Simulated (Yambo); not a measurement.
K2Se in Yambo: convergence with bands in self energy

Crystal: K2Se.

```
Se K
1.0
     0.00000    3.83800    3.83800
     3.83800    0.00000    3.83800
     3.83800    3.83800    0.00000
Se K
1 2
Direct
  0.00000 0.00000 0.00000
  0.75000 0.75000 0.75000
  0.25000 0.25000 0.25000
```

| Item | Value |
| --- | --- |
| Program | Yambo 5.3.0 |
| Task | G0W0 quasiparticle levels |
| Functional | LDA |
| Potentials or basis | PseudoDojo 0.4.1 SR LDA standard |
| Cutoff | 1170 eV |
| Density cutoff | 4680 eV |
| k mesh | 4 × 4 × 4 |
| Occupations | fixed |
| Spin | no spin polarisation |
| k mesh of the self-consistent run | 6 × 6 × 6 |
| Form of the LDA | PW92 |
| Random integration of the Coulomb term | yes |
| Direction of the field or of q to 0 | x + y + z |
| Broadening | 0.1 eV |
| States corrected | Γ and the k points of the band edges |
| Frequency dependence of W | plasmon pole |
| Terminator of the band sum in the self-energy | none |
| Quasiparticle equation | linearised (Newton) |
| Imaginary frequency of the plasmon-pole fit | 27.2114 eV |
| Bands in the response | 137 |
| Bands in the self-energy | 37 |
| Cutoff of the response matrix | 6 Ry |
| Cutoff of exchange and Vxc | 86 Ry |
| Bands corrected (first, last) | [17, 19] |

These are the settings of the first run; the series varies bands in self energy, with any setting tied to it.

```
bands in self energy  quasiparticle gap at the points computed (eV)
                  37                                          3.575
                  57                                          3.728
                 137                                          3.899
```

Not settled before the last step: the quasiparticle gap at the points computed (to 0.05 eV). The tightest run that finished is the yardstick and may itself not be fully converged.

Caveat, for the tightest run too: the potentials hold a filled d shell without the s and p states of that shell, which can shift GW gaps by tenths of an eV, either way; this version prints the column dSc/dw multiplied by 27.2.

Run times: 3 timed runs behind this (inputs of 3 atoms) took 32 to 87 s of wall time each, on one thread of AMD EPYC 7R43 (Zen 3). The hosts were shared with other jobs, which can slow a run. The ground-state runs before Yambo's aren't counted.
